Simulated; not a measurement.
## FeSe: a prediction, then the measurements

All numbers below come from DFT r2SCAN, scalar-relativistic, plane waves, PAW.

Settings: cutoff 500 eV, Γ-centred mesh 10×10×8 on the computed 4-atom cell, Gaussian smearing of 0.10 eV; collinear spin from starting moments 3.78 3.78 0.24 0.24 μB.

Relaxed structure, symmetry kept:

```cif
data_structure
_symmetry_space_group_name_H-M 'P4/nmm:1'
_symmetry_Int_Tables_number 129
_cell_length_a 3.9461
_cell_length_b 3.9461
_cell_length_c 5.9398
_cell_angle_alpha 90.000
_cell_angle_beta 90.000
_cell_angle_gamma 90.000
_cell_volume 92.49
loop_
_atom_site_label
_atom_site_type_symbol
_atom_site_symmetry_multiplicity
_atom_site_Wyckoff_symbol
_atom_site_fract_x
_atom_site_fract_y
_atom_site_fract_z
_atom_site_occupancy
Fe1 Fe 2 a 0.00000 0.00000 0.00000 1
Se1 Se 2 c 0.00000 0.50000 0.25366 1
```

| Property | Result |
| --- | --- |
| Space group | P4/nmm (No. 129) |
| Volume per atom | 23.12 Å³ |
| Formation energy from the elements' standard states (uncorrected) | -0.243 eV/atom |
| Generalised Kohn–Sham band gap | none (metal) |
| Density of states at the Fermi level | 2.74 states/eV per cell |
| Löwdin character within 0.5 eV of the Fermi level | Fe 3d 74 %, Se 4p 21 % |
| Bader charges (e) | Fe (2 in the cell) 0.86, Se (2 in the cell) -0.86 |
| Total moment | 7.79 μB per cell |
| Site moments (μB; atoms counted from 1 over the whole cell) | Fe (atom 1) 3.44, Fe (atom 2) 3.44, Se (atom 3) 0.21, Se (atom 4) 0.21 |

The state reached may not be the lowest one. The run saw a state lower than the one given here. Moments started parallel, and an antiferromagnetic order may lie lower. The cell holds layers, and where no dispersion correction was added their binding is poorly described.

Only this magnetic start was tried.

**The experiment to reproduce.**

“\rm Lix(C5H5N)yFe2-zSe2: a defect resilient expanded-lattice high-temperature superconductor”, 2023, arxiv:2303.10716 reports, for a powder of FeSe: lattice constant a 3.7711 ± 0.0005 Å; lattice constant c 5.523 ± 0.0006 Å.

Measured lattice constant a of FeSe: 3.7711 Å (powder; the paper above). This calculation gives 3.946 Å (+4.6 %). 3 values of this kind are on record (3.77 to 3.784 Å); this one was drawn at random among those near their median, those with a stated uncertainty first. A measured lattice constant c of FeSe is 5.523 Å (powder; the paper above); the calculated 5.940 Å misses it by +7.5 %. So large a difference can come from the functional (as between layers that it hardly binds), but also from another choice of axes, another phase or a misread value. 2 values of this kind are on record (5.502 to 5.523 Å); this one was drawn at random, those with a stated uncertainty first. 1 more, off the median of the measured values, is set aside. The calculation is for 0 K without zero-point motion. The calculated magnetic order may not be the real one, and cell, gap and energy hang on it, so these differences aren't the functional's alone.

Cost: 1 run of about 4.5 core-minutes, on Intel Xeon Platinum 8375C (Ice Lake) (shared hosts).